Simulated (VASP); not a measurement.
Runs of VASP 6.6.1 on WO3. It takes space group P4/nmm (No. 129, tetragonal). Conventional cell: a = 5.303 Å, b = 5.303 Å, c = 3.935 Å, α = 90.00°, β = 90.00°, γ = 90.00°. Around W (site symmetry 4mm) lie 5 O at 1.73 to 1.89 Å. O (site symmetry 4mm) is surrounded by 1 W at 1.73 Å. O (site symmetry 2/m) has 2 W at 1.89 Å as nearest neighbours. 

| level | potentials or basis | gap on the mesh (eV) | pressure (GPa) | largest force (eV/Å) |
| --- | --- | --- | --- | --- |
| revPBE | VASP PAW PBE potentials, release 64 (W_sv, O) | 0.65 | 12.1 | 1.53 |
| PBEsol | VASP PAW PBE potentials, release 64 (W_sv, O) | 0.54 | 4.6 | 1.40 |
| PBE | VASP PAW PBE potentials, release 64 (W_sv, O) | (a) | 9.6 | (c) |
| RPBE | VASP PAW PBE potentials, release 64 (W_sv, O) | 0.66 | 13.0 | 1.53 |
| LDA | VASP PAW LDA potentials, release 64 (W_sv, O) | (b) | 0.8 | 1.35 |

Alike in all rows: task band structure; no spin polarisation; cell as given; k mesh 4 × 4 × 5; cutoff (eV) 520; smearing fermi-dirac 0.05 eV.

Question: Fill in the values left out.

Answer: (a) 0.62; (b) 0.48; (c) 1.54.

Caveats: spin-orbit coupling is left out, which moves the levels of the heavy elements; the cell was measured hot, at 1200 K; the PAW data sets were made with another functional, which shifts forces and pressure a little (some runs); forces of over 1 eV/Å show positions far from the minimum, so gaps and moduli don't describe the material at rest (some runs).

A k mesh can miss the band edges, and the runs leave out spin-orbit coupling on W.

Wall times with 8 atoms in the input: LDA band structure, 4.9 min; PBE band structure, 5.2 min; PBEsol band structure, 5.5 min; revPBE band structure, 5.8 min; RPBE band structure, 6.1 min. They ran on one MPI rank of Intel Xeon Platinum 8259CL (Skylake/Cascade Lake). Launch command: `mpirun -np 1 vasp_std > vasp.out`. The times give a sense of scale, and aren't a controlled comparison. The hosts were shared, so the times are rough.
